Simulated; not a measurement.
**LaCu2: stiffness from a series of strains**

```xyz
3
Lattice="4.3460 0.0000 0.0000 -2.1730 3.7637 0.0000 0.0000 0.0000 3.8070" Properties=species:S:1:pos:R:3 pbc="T T T"
La    0.0000    0.0000    0.0000
Cu    0.0000    2.5092    1.9035
Cu    2.1730    1.2546    1.9035
```

Atom numbers follow the list: La1, Cu2, Cu3.

The cell comes from COD entry 2310318, which wasn't checked; take it as a given geometry.

No spin–orbit coupling, which matters for the heavy atoms here.

Method: DFT, LDA, all-electron LAPW, scalar-relativistic.

Numerical set-up: a Γ-centred 11×11×11 k mesh, Fermi–Dirac smearing of 0.05 eV, basis error target 1 meV/atom, no spin polarisation.

The strain is applied along the Cartesian axes of the cell as listed (γ is the engineering shear, twice εxy = εyz = εzx). Fractional coordinates are held (clamped ions).

σ is the change of stress from the unstrained cell, whose pressure is -6.11 GPa (positive in compression); in σ tension is positive, so slopes are stress–strain coefficients at that pressure. In a metal the k mesh adds noise.

Only quantities that a quadratic follows smoothly over the whole series are listed; rougher ones are left out.

```tsv
γ	σxy (GPa)	σyz (GPa)
-0.0200	-0.42	-0.42
0.0000	0.00	0.00
0.0100	0.20	0.20
0.0200	0.39	0.39
```

Q: Fit the series and read off the stiffness at zero strain.

A: Least-squares fits y = p0 + p1 x + p2 x² to the rows give σxy (GPa): p1 = 20.3, p2 = -39; σyz (GPa): p1 = 20.3, p2 = -39.

Q: One run, at γ = -0.0100, is withheld. Predict its row.

A: The fits give -0.21, -0.21; the run gave -0.20, -0.21.

Time and hardware: 5 timed runs behind this (inputs of 3 atoms) took 65 s to 6.7 min of wall time each (median 6.2 min), on one thread of Intel Xeon 6975P-C (Granite Rapids) or Intel Xeon Platinum 8488C (Sapphire Rapids). Launch command: `dft run input.yaml --threads 1 --pin off --max-ram 4096MiB --backend cpu --events-out ev --progress --plain --runs-dir out`. The hosts were shared, so the times are rough. The program was a development build.
